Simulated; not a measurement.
# TiTeSe (P3m1): notebook

One crystal, TiTeSe, is run at these levels: PBEsol+U; tasks: band structure.

Everything below comes from runs of the program. Logs are shortened: lines on timing, memory, paths and dates and some standing lists are left out, and cuts for length are marked.

### 1 The crystal as given

It takes space group P3m1 (No. 156, trigonal). The conventional cell has a = 3.685 Å, b = 3.685 Å, c = 6.635 Å, α = 90.00°, β = 90.00°, γ = 120.00°. Around Te (site symmetry 3m) lie 3 Ti at 2.79 Å. Se (site symmetry 3m) has 3 Ti at 2.54 Å as nearest neighbours. Ti (site symmetry 3m) has 3 Se at 2.54 Å and 3 Te at 2.79 Å as nearest neighbours.

The cell comes from a database or a generator and needn't be the stable form of this composition.

### 2 Band structure, PBEsol+U

Contents of input.yaml:

```yaml
crystal:
  lattice:
    - [3.6851279116, 0.0, 0.0]
    - [-1.8425639558, 3.1914143876, 0.0]
    - [0.0, 0.0, 6.6347506049]
  atoms:
    - { symbol: Te, position: [0.6666666667, 0.3333333333, 0.25166794] }
    - { symbol: Se, position: [0.3333333333, 0.6666666667, 0.76961768] }
    - { symbol: Ti, position: [0.0, 0.0, 0.97871539] }
hamiltonian:
  xc: pbesol
  pseudopotentials: { kind: paw }
  hubbard: { sites: [{ species: Ti, l: d, u_eff: 4.0 }] }
kpoints:
  mp_grid: { grid: [8, 8, 4] }
  band_path:
    path:
      - [[0.0, 0.0, 0.0], [0.5, 0.0, 0.0], [0.3333333333, 0.3333333333, 0.0], [0.0, 0.0, 0.0], [0.0, 0.0, 0.5], [0.5, 0.0, 0.5], [0.3333333333, 0.3333333333, 0.5], [0.0, 0.0, 0.5]]
      - [[0.5, 0.0, 0.5], [0.5, 0.0, 0.0]]
      - [[0.3333333333, 0.3333333333, 0.0], [0.3333333333, 0.3333333333, 0.5]]
    npoints: 14
scf:
  occupations: { method: fermi_dirac, width: 0.05 }
  n_extra_bands: 7
output:
  forces: true
  stress: true
  eigenvalues: true
  fatbands: true
```

Potentials or basis: built-in PAW.

The run is started by

```console
> dft run input.yaml --threads 2 --pin off --max-ram 5632MiB --backend cpu --events-out ev --progress --plain --runs-dir out
```

What it wrote:

```text
Warning: RAYON_NUM_THREADS=2 ignored (pool sized by the plan → 2); use --threads N
Te: projections on atomic orbitals take those of the free atom [Kr] 4d10 5s2 5p4, of charge +0.00 (hamiltonian.pseudopotentials.projection_atoms); the dataset's partial waves leave at most 7.8e-6 of an orbital's norm unspanned inside its sphere
Se: projections on atomic orbitals take those of the free atom [Ar] 3d10 4s2 4p4, of charge +0.00 (hamiltonian.pseudopotentials.projection_atoms); the dataset's partial waves leave at most 2.3e-6 of an orbital's norm unspanned inside its sphere
Ti: projections on atomic orbitals take those of the free atom [Ne] 3s2 3p6 3d2 4s2, of charge +0.00 (hamiltonian.pseudopotentials.projection_atoms); the dataset's partial waves leave at most 4.1e-7 of an orbital's norm unspanned inside its sphere
scf.n_extra_bands = 7 over 22 filled bands (N_el = 44.0): the run solves 29 bands
Engine: dft, aarch64-unknown-linux-gnu
Pseudopotentials: kind: paw
Pseudopotential: Te, paw, valence charge 16, recommended cutoff 420 eV (normal), Te.paw
Pseudopotential: Se, paw, valence charge 16, recommended cutoff 420 eV (normal), Se.paw
Pseudopotential: Ti, paw, valence charge 12, recommended cutoff 420 eV (normal), Ti.paw
Functional definition: PBEsol
  exchange = pbesol_x
  correlation = pbesol_c
Crystal: 3 atoms, lattice volume = 78.030 Å³
Basis set: ecut = 420 eV, 1535 PW (Γ), exchange–correlation on 50×50×90 points (8 copies of the dense FFT grid, shifted against one another)
Bands: 29, of which v1, the nominal top of the filled ones, is band 22 counted from 1 (21 counted from 0)
Symmetry: 6 space group operations
Space group: P3m1 (ITA 156), of the structure as read, at distance tolerance 4.3e-5 Å
k-points: 35 of 256 (time reversal used)
Non-local potential: Te, projectors of the file, l = 0: 2, l = 1: 2, l = 2: 2, l = 3: 2
Non-local potential: Se, projectors of the file, l = 0: 2, l = 1: 2, l = 2: 3, l = 3: 1
Non-local potential: Ti, projectors of the file, l = 0: 3, l = 1: 2, l = 2: 3, l = 3: 1
PAW form: soft (Blöchl's): semilocal exchange-correlation on the pseudo side does not see the compensation charge
PAW frozen core: Te, regenerated for the run's functional, and the local potential with it (the file was generated under x = pbe(κ = 0.804, μ = 0.2195149727645171), c = pbe(β = 0.06672455060314922))
PAW frozen core: Se, regenerated for the run's functional, and the local potential with it (the file was generated under x = pbe(κ = 0.804, μ = 0.2195149727645171), c = pbe(β = 0.06672455060314922))
PAW frozen core: Ti, regenerated for the run's functional, and the local potential with it (the file was generated under x = pbe(κ = 0.804, μ = 0.2195149727645171), c = pbe(β = 0.06672455060314922))
PAW one-centre angular grid: Te, 590 points (default); XC on 64 Gauss nodes
PAW one-centre angular grid: Se, 590 points (default); XC on 64 Gauss nodes
PAW one-centre angular grid: Ti, 590 points (default); XC on 64 Gauss nodes
Initial density: superposition of atomic densities (chi_scale 0.1, normalization cell, long waves of neutral atoms under a Hubbard term (reshape's long-wave potential 0.11 eV rms, cloud 2.98 Å wide))
Initial wavefunctions: pseudopotential atomic-orbital guess
Functional: x = pbesol(κ = 0.804, μ = 0.12345679012345678), c = pbesol(β = 0.046)
SCF iter   1: F=—  HF=-14800.149268 eV  |F-HF|=—  |Δ(HF+E_count)|=         —  Δρ=7.17e-2  dr2=1.43e1  ethr=3.10e-3  ⟨swp⟩=6.2  Hψ=4495  notcnv=0
preconditioner: auto → LDOS  [insulator: Δε(μ)=0.163 eV  Ē_g=7.523 eV  σ=0.050 eV  W_gap=0.64  n_scr=22 (ndim 8)  ℏωp=16.8 eV  f_vac=0.032  D(μ)=0.55/eV (n_scr^D=2)  ε∞_Penn≈6.0  β→1.0]
SCF iter   2: F=—  HF=-14804.274581 eV  |F-HF|=—  |Δ(HF+E_count)|=    4.13e0  Δρ=1.23e-1  dr2=3.23e1  ethr=3.10e-3  ⟨swp⟩=4.9  Hψ=2882  notcnv=0  defer=2  recentre
preconditioner: auto → Resta (q_TF=auto, 2.480 Å⁻¹)  ε∞=3.9  [insulator: Δε(μ)=0.874 eV  Ē_g=9.791 eV  σ=0.050 eV  W_gap=1.00  n_scr=22 (ndim 8)  ℏωp=16.8 eV  f_vac=0.089  D(μ)=0.00/eV (n_scr^D=0)  ε∞_Penn≈3.9  β→0.5]
SCF iter   3: F=—  HF=-14798.691041 eV  |F-HF|=—  |Δ(HF+E_count)|=    5.58e0  Δρ=2.88e-2  dr2=7.52e-1  ethr=3.10e-3  ⟨swp⟩=4.0  Hψ=2644  notcnv=0  defer=59
SCF iter   4: F=—  HF=-14798.852584 eV  |F-HF|=—  |Δ(HF+E_count)|=   1.62e-1  Δρ=3.57e-2  dr2=1.80e0  ethr=1.71e-3  ⟨swp⟩=4.0  Hψ=2143  notcnv=0  defer=24
SCF iter   5: F=—  HF=-14798.681500 eV  |F-HF|=—  |Δ(HF+E_count)|=   1.71e-1  Δρ=5.21e-3  dr2=2.28e-2  ethr=1.71e-3  ⟨swp⟩=2.7  Hψ=1532  notcnv=0  defer=17
SCF iter   6: F=—  HF=-14798.690784 eV  |F-HF|=—  |Δ(HF+E_count)|=   9.28e-3  Δρ=2.77e-3  dr2=8.76e-3  ethr=5.18e-5  ⟨swp⟩=3.0  Hψ=2009  notcnv=0  defer=17
SCF iter   7: F=—  HF=-14798.691089 eV  |F-HF|=—  |Δ(HF+E_count)|=   3.05e-4  Δρ=1.90e-3  dr2=4.70e-3  ethr=1.99e-5  ⟨swp⟩=1.4  Hψ=1087  notcnv=0  defer=14
SCF iter   8: F=—  HF=-14798.690627 eV  |F-HF|=—  |Δ(HF+E_count)|=   4.62e-4  Δρ=6.08e-4  dr2=5.01e-4  ethr=1.07e-5  ⟨swp⟩=1.1  Hψ=1006  notcnv=0  defer=14
SCF iter   9: F=—  HF=-14798.690566 eV  |F-HF|=—  |Δ(HF+E_count)|=   6.12e-5  Δρ=1.04e-4  dr2=1.71e-5  ethr=1.14e-6  ⟨swp⟩=1.4  Hψ=1021  notcnv=0  defer=14
SCF iter  10: F=—  HF=-14798.690571 eV  |F-HF|=—  |Δ(HF+E_count)|=   5.49e-6  Δρ=1.59e-5  dr2=3.96e-7  ethr=3.89e-8  ⟨swp⟩=2.1  Hψ=1218  notcnv=0  defer=14
SCF iter  11: F=—  HF=-14798.690571 eV  |F-HF|=—  |Δ(HF+E_count)|=   5.55e-8  Δρ=1.01e-5  dr2=1.31e-7  ethr=2.27e-10  ⟨swp⟩=9.2  Hψ=4593  notcnv=0
SCF iter  12: F=-14798.690571 eV  HF=-14798.690571 eV  |F-HF|=2.95e-10  |Δ(HF+E_count)|=   1.38e-8  Δρ=1.21e-6  dr2=1.86e-9  ethr=2.27e-10  ⟨swp⟩=4.1  Hψ=2938  notcnv=0
SCF 1 converged in 12 iterations: F = -14798.690571 eV  dr2 = 1.86e-9
NSCF: frozen V_eff on 129 k-points
SCF converged after 12 iterations
Free energy (F): -14798.690571 eV
Harris-Foulkes:  -14798.690571 eV  (|F-HF|=2.95e-10)
Internal energy: -14798.683122 eV  (E = F + TS)
E sigma→0 (E₀):  -14798.686847 eV
Entropy (-TS):   -0.007449 eV (-2.483 meV/atom)
Fermi energy:    9.543888 eV
--- Per-component energies (eV) ---
  E_band       = -842.824941
  E_kinetic    = 570.686677
  E_local      = -5117.865385  (includes V_loc(G=0)·N_el)
  E_nonlocal   = -893.196727
  E_hartree    = 2625.366942
  E_xc         = -324.194220
  E_vxc        = -324.753640  (∫ρ·V_xc dr)
  E_hubbard    = 3.432117  (on-site DFT+U / exact-exchange correction)
  E_vhub       = 1.658902  (the Hubbard potential's part of the band-sum identity)
  E_paw        = -7473.398625  (= ΣΔE_a)
  E_vpaw       = -330.087848  (= ΣTr[D̂ρ^β])
  E_aug_tail   = -0.000668  (compensation charges beyond the density's cutoff)
  E_ewald      = -4191.035883
  E_core_change = 1.522650  (= ΣΔE_core)
  E_smearing   = -0.007449  (= −TS)
  E_closure    = -0.000000  (closes the sum)
  Σ components = -14798.690571   (vs F -14798.690571, Δ=0.00e0)
--- Forces (eV/Å), atoms counted from 1 ---
  atom   1  Te     0.00000000     0.00000000    -0.02761921
  atom   2  Se     0.00000000    -0.00000000    -0.26638125
  atom   3  Ti    -0.00000000    -0.00000000     0.29400068
  max |Σ_I F_I| component: 2.20e-7 eV/Å
--- Stress (GPa, compression-positive) ---
        0.677834       0.000000       0.000000
        0.000000       0.677834       0.000000
        0.000000       0.000000       0.138133
  P = ⅓ Tr σ = 0.4979 GPa (4.979 kbar)
--- Band table (eV; the first three rows and the last of 35) ---
  k-point 0: bands = ["-49.2744", "-38.3606", "-38.3606", "-38.3485", "-38.3485", "-38.3422", "-27.2519", "-27.2519", "-27.2141", "-27.2141", "-27.1998", "-25.5971", "-25.5971", "-25.5266", "-4.5052", "-2.5236", "4.0615", "6.5475", "6.5475", "8.6098", "9.6909", "9.6909", "9.9788", "9.9788", "10.4173", "12.1996", "12.1996", "13.3775", "14.9619"]
  k-point 1: bands = ["-49.2744", "-38.3606", "-38.3606", "-38.3485", "-38.3485", "-38.3422", "-27.2519", "-27.2519", "-27.2141", "-27.2141", "-27.1998", "-25.5971", "-25.5971", "-25.5266", "-4.4647", "-2.6215", "4.5028", "6.5555", "6.5555", "7.6740", "9.6608", "9.6608", "9.9546", "9.9546", "10.6126", "12.2833", "12.2833", "13.8007", "15.4754"]
  k-point 2: bands = ["-49.2743", "-38.3606", "-38.3606", "-38.3485", "-38.3485", "-38.3422", "-27.2519", "-27.2519", "-27.2141", "-27.2141", "-27.1998", "-25.5971", "-25.5971", "-25.5266", "-4.4207", "-2.7205", "5.2420", "6.5637", "6.5637", "6.5991", "9.6286", "9.6286", "9.9348", "9.9348", "10.7011", "12.3664", "12.3664", "14.1143", "16.0995"]
  k-point 34: bands = ["-49.2705", "-38.3599", "-38.3597", "-38.3488", "-38.3485", "-38.3417", "-27.2484", "-27.2425", "-27.2201", "-27.2174", "-27.1938", "-25.6439", "-25.6273", "-25.5052", "-3.4780", "-1.1922", "4.5329", "4.8754", "5.5449", "6.1057", "6.8738", "7.0591", "10.2685", "10.6907", "10.7270", "11.1790", "12.0396", "14.4292", "14.9963"]
Occupation matrices written to <dir>
```

Wall time 20 s (2 threads of Arm Neoverse V1, shared host); peak memory 0.54 GiB.

Results:

| Property | Result |
| --- | --- |
| Free energy | -14798.6906 eV |
| Pressure | 0.5 GPa |
| Largest force | 0.294 eV/Å |
| Band gap on the k mesh | none (metal or under the smearing width) |

Forces in eV/Å, atoms in the order of the input:
```
Te   0.000  0.000 -0.028
Se   0.000  0.000 -0.266
Ti   0.000  0.000  0.294
```

Stress tensor (GPa, compression positive):
```
0.68 0.00 0.00
0.00 0.68 0.00
0.00 0.00 0.14
```

Levels at the corners of the path, in eV from the Fermi level:
```tsv
point	band 18	band 19	band 20	band 21	band 22	band 23	band 24	band 25	band 26	band 27
Γ	-3.00	-3.00	-0.93	0.15	0.15	0.43	0.43	0.87	2.66	2.66
M	-4.54	-3.25	-3.11	-2.81	-1.56	0.07	1.11	1.46	1.92	2.51
K	-4.57	-4.19	-3.19	-3.10	-2.74	1.00	1.08	1.10	1.49	1.77
Γ	-3.00	-3.00	-0.93	0.15	0.15	0.43	0.43	0.87	2.66	2.66
A	-2.98	-2.98	-2.94	0.08	0.08	0.39	0.39	1.16	2.82	2.82
L	-4.98	-3.17	-3.09	-2.06	-1.40	-0.01	1.09	1.44	2.21	2.46
H	-4.53	-4.49	-3.59	-2.64	-2.60	0.97	1.02	1.07	1.71	2.47
A	-2.98	-2.98	-2.94	0.08	0.08	0.39	0.39	1.16	2.82	2.82
L	-4.98	-3.17	-3.09	-2.06	-1.40	-0.01	1.09	1.44	2.21	2.46
M	-4.54	-3.25	-3.11	-2.81	-1.56	0.07	1.11	1.46	1.92	2.51
K	-4.57	-4.19	-3.19	-3.10	-2.74	1.00	1.08	1.10	1.49	1.77
H	-4.53	-4.49	-3.59	-2.64	-2.60	0.97	1.02	1.07	1.71	2.47
```

Eigenvalues of the final occupation matrices:
```
  site  spin  trace               eigenvalues
site 1     1   1.30  0.12 0.15 0.15 0.44 0.44
```

Caveat: spin-orbit coupling is left out, which moves the levels of the heavy elements; this functional lacks dispersion, which binds the layers, so the pressure and a relaxed spacing across them are unreliable; U without spin polarisation on a metal has little footing; the PAW data sets come from PBE, with cores solved anew for the run's functional, which leaves a small shift of forces and pressure.

### 3 Band structure, PBEsol+U

Edit input.yaml of step 2 so:

```diff
@@ -12,3 +12,3 @@
   pseudopotentials: { kind: paw }
-  hubbard: { sites: [{ species: Ti, l: d, u_eff: 4.0 }] }
+  hubbard: { sites: [{ species: Ti, l: d, u_eff: 5.0 }] }
 kpoints:
@@ -28,2 +28,2 @@
   eigenvalues: true
-  fatbands: true
+  fatbands: false
```

Potentials or basis: built-in PAW.

The run is started by

```console
> dft run input.yaml --threads 2 --pin off --max-ram 5632MiB --backend cpu --events-out ev --progress --plain --runs-dir out
```

What it wrote:

```text
Warning: RAYON_NUM_THREADS=2 ignored (pool sized by the plan → 2); use --threads N
Te: projections on atomic orbitals take those of the free atom [Kr] 4d10 5s2 5p4, of charge +0.00 (hamiltonian.pseudopotentials.projection_atoms); the dataset's partial waves leave at most 7.8e-6 of an orbital's norm unspanned inside its sphere
Se: projections on atomic orbitals take those of the free atom [Ar] 3d10 4s2 4p4, of charge +0.00 (hamiltonian.pseudopotentials.projection_atoms); the dataset's partial waves leave at most 2.3e-6 of an orbital's norm unspanned inside its sphere
Ti: projections on atomic orbitals take those of the free atom [Ne] 3s2 3p6 3d2 4s2, of charge +0.00 (hamiltonian.pseudopotentials.projection_atoms); the dataset's partial waves leave at most 4.1e-7 of an orbital's norm unspanned inside its sphere
scf.n_extra_bands = 7 over 22 filled bands (N_el = 44.0): the run solves 29 bands
[... 8 set-up lines as earlier in the session ...]
Crystal: 3 atoms, lattice volume = 78.030 Å³
Basis set: ecut = 420 eV, 1535 PW (Γ), exchange–correlation on 50×50×90 points (8 copies of the dense FFT grid, shifted against one another)
Bands: 29, of which v1, the nominal top of the filled ones, is band 22 counted from 1 (21 counted from 0)
[... 2 set-up lines as earlier in the session ...]
k-points: 35 of 256 (time reversal used)
[... 13 set-up lines as earlier in the session ...]
SCF iter   1: F=—  HF=-14798.904105 eV  |F-HF|=—  |Δ(HF+E_count)|=         —  Δρ=5.87e-2  dr2=1.03e1  ethr=3.10e-3  ⟨swp⟩=6.2  Hψ=4505  notcnv=0
preconditioner: auto → LDOS  [metal: Δε(μ)=0.076 eV  Ē_g=7.595 eV  σ=0.050 eV  W_gap=0.33  n_scr=22 (ndim 8)  ℏωp=16.8 eV  f_vac=0.032  D(μ)=0.84/eV (n_scr^D=2)  β→1.0]
SCF iter   2: F=—  HF=-14799.241233 eV  |F-HF|=—  |Δ(HF+E_count)|=   3.37e-1  Δρ=7.24e-2  dr2=9.81e0  ethr=3.10e-3  ⟨swp⟩=4.1  Hψ=2661  notcnv=0
preconditioner: auto → Resta (q_TF=auto, 2.480 Å⁻¹)  ε∞=4.7  [insulator: Δε(μ)=0.259 eV  Ē_g=8.756 eV  σ=0.050 eV  W_gap=0.85  n_scr=22 (ndim 8)  ℏωp=16.8 eV  f_vac=0.082  D(μ)=0.11/eV (n_scr^D=0)  ε∞_Penn≈4.7  β→0.5]
SCF iter   3: F=—  HF=-14797.746293 eV  |F-HF|=—  |Δ(HF+E_count)|=    1.49e0  Δρ=1.52e-2  dr2=9.69e-2  ethr=3.10e-3  ⟨swp⟩=3.8  Hψ=2431  notcnv=0  defer=27
SCF iter   4: F=—  HF=-14797.815736 eV  |F-HF|=—  |Δ(HF+E_count)|=   6.94e-2  Δρ=8.12e-3  dr2=3.87e-2  ethr=2.20e-4  ⟨swp⟩=3.1  Hψ=2090  notcnv=0  defer=27
SCF iter   5: F=—  HF=-14797.855602 eV  |F-HF|=—  |Δ(HF+E_count)|=   3.99e-2  Δρ=5.49e-3  dr2=2.84e-2  ethr=8.79e-5  ⟨swp⟩=2.1  Hψ=1594  notcnv=0  defer=27
SCF iter   6: F=—  HF=-14797.856322 eV  |F-HF|=—  |Δ(HF+E_count)|=   7.20e-4  Δρ=1.33e-3  dr2=1.52e-3  ethr=6.46e-5  ⟨swp⟩=2.4  Hψ=1554  notcnv=0  defer=26
SCF iter   7: F=—  HF=-14797.856843 eV  |F-HF|=—  |Δ(HF+E_count)|=   5.21e-4  Δρ=4.40e-4  dr2=1.28e-4  ethr=3.45e-6  ⟨swp⟩=2.7  Hψ=1669  notcnv=0  defer=19
SCF iter   8: F=—  HF=-14797.856938 eV  |F-HF|=—  |Δ(HF+E_count)|=   9.51e-5  Δρ=1.54e-4  dr2=1.62e-5  ethr=2.92e-7  ⟨swp⟩=2.1  Hψ=1285  notcnv=0  defer=18
SCF iter   9: F=—  HF=-14797.856953 eV  |F-HF|=—  |Δ(HF+E_count)|=   1.57e-5  Δρ=6.77e-5  dr2=3.40e-6  ethr=3.69e-8  ⟨swp⟩=2.1  Hψ=1779  notcnv=0  defer=16
SCF iter  10: F=—  HF=-14797.856956 eV  |F-HF|=—  |Δ(HF+E_count)|=   2.33e-6  Δρ=2.24e-5  dr2=2.68e-7  ethr=7.73e-9  ⟨swp⟩=2.7  Hψ=1821  notcnv=0  defer=16
SCF iter  11: F=-14797.856956 eV  HF=-14797.856956 eV  |F-HF|=1.43e-9  |Δ(HF+E_count)|=   2.77e-7  Δρ=4.66e-6  dr2=1.64e-8  ethr=2.27e-10  ⟨swp⟩=8.1  Hψ=4525  notcnv=0
SCF 1 converged in 11 iterations: F = -14797.856956 eV  dr2 = 1.64e-8
NSCF: frozen V_eff on 129 k-points
SCF converged after 11 iterations
Free energy (F): -14797.856956 eV
Harris-Foulkes:  -14797.856956 eV  (|F-HF|=1.43e-9)
Internal energy: -14797.852062 eV  (E = F + TS)
E sigma→0 (E₀):  -14797.854509 eV
Entropy (-TS):   -0.004894 eV (-1.631 meV/atom)
Fermi energy:    9.768041 eV
--- Per-component energies (eV) ---
  E_band       = -842.178294
  E_kinetic    = 571.043692
  E_local      = -5118.018253  (includes V_loc(G=0)·N_el)
  E_nonlocal   = -893.407786
  E_hartree    = 2625.583645
  E_xc         = -324.386223
  E_vxc        = -324.992305  (∫ρ·V_xc dr)
  E_hubbard    = 4.033148  (on-site DFT+U / exact-exchange correction)
  E_vhub       = 1.719392  (the Hubbard potential's part of the band-sum identity)
  E_paw        = -7473.186383  (= ΣΔE_a)
  E_vpaw       = -329.688744  (= ΣTr[D̂ρ^β])
  E_aug_tail   = -0.000668  (compensation charges beyond the density's cutoff)
  E_ewald      = -4191.035883
  E_core_change = 1.522650  (= ΣΔE_core)
  E_smearing   = -0.004894  (= −TS)
  E_closure    = 0.000000  (closes the sum)
  Σ components = -14797.856956   (vs F -14797.856956, Δ=0.00e0)
--- Forces (eV/Å), atoms counted from 1 ---
  atom   1  Te     0.00000000     0.00000000    -0.04757382
  atom   2  Se     0.00000000    -0.00000000    -0.40241533
  atom   3  Ti     0.00000000    -0.00000000     0.44994447
  max |Σ_I F_I| component: 4.47e-5 eV/Å
--- Stress (GPa, compression-positive) ---
        2.434501       0.000000       0.000000
        0.000000       2.434501       0.000000
        0.000000       0.000000       0.568359
  P = ⅓ Tr σ = 1.8125 GPa (18.125 kbar)
--- Band table (eV; the first three rows and the last of 35) ---
  k-point 0: bands = ["-49.4312", "-38.2732", "-38.2732", "-38.2612", "-38.2612", "-38.2550", "-27.1865", "-27.1865", "-27.1559", "-27.1559", "-27.1449", "-25.7511", "-25.7511", "-25.6689", "-4.4771", "-2.4917", "4.1135", "6.5073", "6.5073", "8.6672", "9.7632", "9.7632", "10.1947", "10.1947", "10.7201", "12.2098", "12.2098", "13.3835", "14.9721"]
  k-point 1: bands = ["-49.4312", "-38.2732", "-38.2732", "-38.2612", "-38.2612", "-38.2550", "-27.1865", "-27.1865", "-27.1559", "-27.1559", "-27.1449", "-25.7511", "-25.7511", "-25.6689", "-4.4363", "-2.5903", "4.5592", "6.5148", "6.5148", "7.7273", "9.7179", "9.7179", "10.1891", "10.1891", "10.9190", "12.2896", "12.2896", "13.7966", "15.4893"]
  k-point 2: bands = ["-49.4311", "-38.2732", "-38.2732", "-38.2612", "-38.2612", "-38.2550", "-27.1865", "-27.1865", "-27.1559", "-27.1559", "-27.1449", "-25.7511", "-25.7511", "-25.6689", "-4.3920", "-2.6901", "5.3145", "6.5224", "6.5224", "6.6332", "9.6742", "9.6742", "10.1839", "10.1839", "11.0108", "12.3691", "12.3691", "14.1038", "16.1105"]
  k-point 34: bands = ["-49.4274", "-38.2725", "-38.2723", "-38.2615", "-38.2611", "-38.2545", "-27.1836", "-27.1774", "-27.1620", "-27.1588", "-27.1391", "-25.7975", "-25.7808", "-25.6467", "-3.4439", "-1.1661", "4.5701", "4.9075", "5.5784", "6.1289", "6.8484", "7.0422", "10.4987", "10.9699", "11.0251", "11.2165", "11.9769", "14.4285", "14.9935"]
Occupation matrices written to <dir>
```

It took 15 s on 2 threads of Arm Neoverse V1, shared host; peak memory 0.54 GiB.

Results:

```
Free energy             : -14797.8570 eV
Pressure                : 1.8 GPa
Largest force           : 0.450 eV/Å
Band gap on the k mesh  : 0.08 eV, indirect (least direct gap 0.43 eV)
Band gap along the path : 0.08 eV, indirect (least direct gap 0.43 eV)
```

Forces on the atoms (eV/Å):
```
Te   0.000  0.000 -0.048
Se   0.000  0.000 -0.402
Ti   0.000  0.000  0.450
```

Stress tensor (GPa, compression positive):
```
2.43 0.00 0.00
0.00 2.43 0.00
0.00 0.00 0.57
```

Levels at the corners of the path, in eV from the valence-band top:
| point | band 20 | band 21 | band 22 | band 23 | band 24 | band 25 |
| --- | --- | --- | --- | --- | --- | --- |
| Γ | -1.10 | 0.00 | 0.00 | 0.43 | 0.43 | 0.96 |
| M | -3.37 | -3.03 | -1.78 | 0.12 | 1.15 | 1.47 |
| K | -3.38 | -3.29 | -2.96 | 0.71 | 1.04 | 1.20 |
| Γ | -1.10 | 0.00 | 0.00 | 0.43 | 0.43 | 0.96 |
| A | -3.13 | -0.09 | -0.09 | 0.42 | 0.42 | 1.25 |
| L | -3.29 | -2.26 | -1.62 | 0.08 | 1.10 | 1.50 |
| H | -3.78 | -2.88 | -2.85 | 0.92 | 1.10 | 1.19 |
| A | -3.13 | -0.09 | -0.09 | 0.42 | 0.42 | 1.25 |
| L | -3.29 | -2.26 | -1.62 | 0.08 | 1.10 | 1.50 |
| M | -3.37 | -3.03 | -1.78 | 0.12 | 1.15 | 1.47 |
| K | -3.38 | -3.29 | -2.96 | 0.71 | 1.04 | 1.20 |
| H | -3.78 | -2.88 | -2.85 | 0.92 | 1.10 | 1.19 |

Eigenvalues of the final occupation matrices:
```
  site  spin  trace               eigenvalues
site 1     1   1.27  0.10 0.12 0.12 0.46 0.46
```

Caveat: spin-orbit coupling is left out, which moves the levels of the heavy elements; this functional lacks dispersion, which binds the layers, so the pressure and a relaxed spacing across them are unreliable; the PAW data sets come from PBE, with cores solved anew for the run's functional, which leaves a small shift of forces and pressure.

(Part 1 of 2 ends here.)
